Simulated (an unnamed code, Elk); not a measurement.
## NaF: Fourier components of the all-electron density

```xyz
2
Lattice="0.0000 2.3233 2.3233 2.3233 0.0000 2.3233 2.3233 2.3233 0.0000" Properties=species:S:1:pos:R:3 pbc="T T T"
Na    0.0000    0.0000    0.0000
F     2.3233    2.3233    2.3233
```

Atom numbers follow the list: Na1, F2.

The structure is an experimental refinement, used without relaxation.

The calculation used Elk 11.2.3 with local patches, DFT, PBE, all-electron APW+lo, Dirac cores, scalar-relativistic bands.

The runs use a Γ-centred 10×10×10 k mesh, Fermi–Dirac smearing of 0.0136 eV, R·Kmax = 8 on the mean sphere radius, lmax = 10, no spin polarisation; Elk's stock basis has no local orbital for empty d or f shells, so empty levels can lie too high; the unnamed code's LAPW agrees with Elk's plain run of this crystal within 0.15 eV in the gap (where the two part, Elk's levels and gaps are left out).

|F| is in electrons for the cell listed above (2 atoms), for atoms at rest (no thermal factor, no anomalous dispersion); h k l refer to that cell's reciprocal vectors, one member of each set of equal d and |F|.

| h k l | count | d (Å) | sin θ/λ (1/Å) | F modulus (e) |
| --- | --- | --- | --- | --- |
| 1 0 0 | 8 | 2.6827 | 0.186 | 1.32 |
| 0 1 1 | 6 | 2.3233 | 0.215 | 14.74 |
| 1 -1 0 | 12 | 1.6428 | 0.304 | 11.81 |
| 1 -1 1 | 24 | 1.4010 | 0.357 | 1.78 |
| 0 0 2 | 8 | 1.3414 | 0.373 | 9.88 |
| 2 2 0 | 6 | 1.1617 | 0.430 | 8.52 |
| 2 -1 0 | 24 | 1.0660 | 0.469 | 1.52 |
| 1 2 -1 | 24 | 1.0390 | 0.481 | 7.50 |
| 3 1 0 | 24 | 0.9485 | 0.527 | 6.72 |
| 1 -2 -2 | 24 | 0.8942 | 0.559 | 1.22 |
| 3 3 3 | 8 | 0.8942 | 0.559 | 1.22 |
| 2 0 -2 | 12 | 0.8214 | 0.609 | 5.62 |
| 1 -2 2 | 48 | 0.7854 | 0.637 | 0.98 |
| 1 1 4 | 30 | 0.7744 | 0.646 | 5.22 |
| 3 2 -1 | 24 | 0.7347 | 0.681 | 4.90 |
| 4 3 4 | 24 | 0.7086 | 0.706 | ? |
| 2 -2 -2 | 24 | 0.7005 | 0.714 | 4.63 |
| 0 0 4 | 8 | 0.6707 | 0.746 | 4.40 |
| 0 3 4 | 48 | 0.6507 | 0.768 | ? |
| 2 -3 -1 | 24 | 0.6444 | 0.776 | ? |
| 1 2 5 | 48 | 0.6209 | 0.805 | 4.04 |
| 2 -3 -2 | 72 | 0.6049 | 0.827 | 0.53 |
| 4 0 4 | 6 | 0.5808 | 0.861 | 3.76 |
| 5 0 2 | 24 | 0.5677 | 0.881 | 0.44 |

Fill in the row 2 -3 -1.

|F| = 4.20 e.

Fill in the row 0 3 4.

|F| = 0.64 e.

Fill in the row 4 3 4.

|F| = 0.79 e.

What is F(000)?

The number of electrons in the cell, 20.

Wall times with 2 atoms in the input: unnamed code, 7.8 s, on one thread (processor not recorded). The unnamed code was a development build.
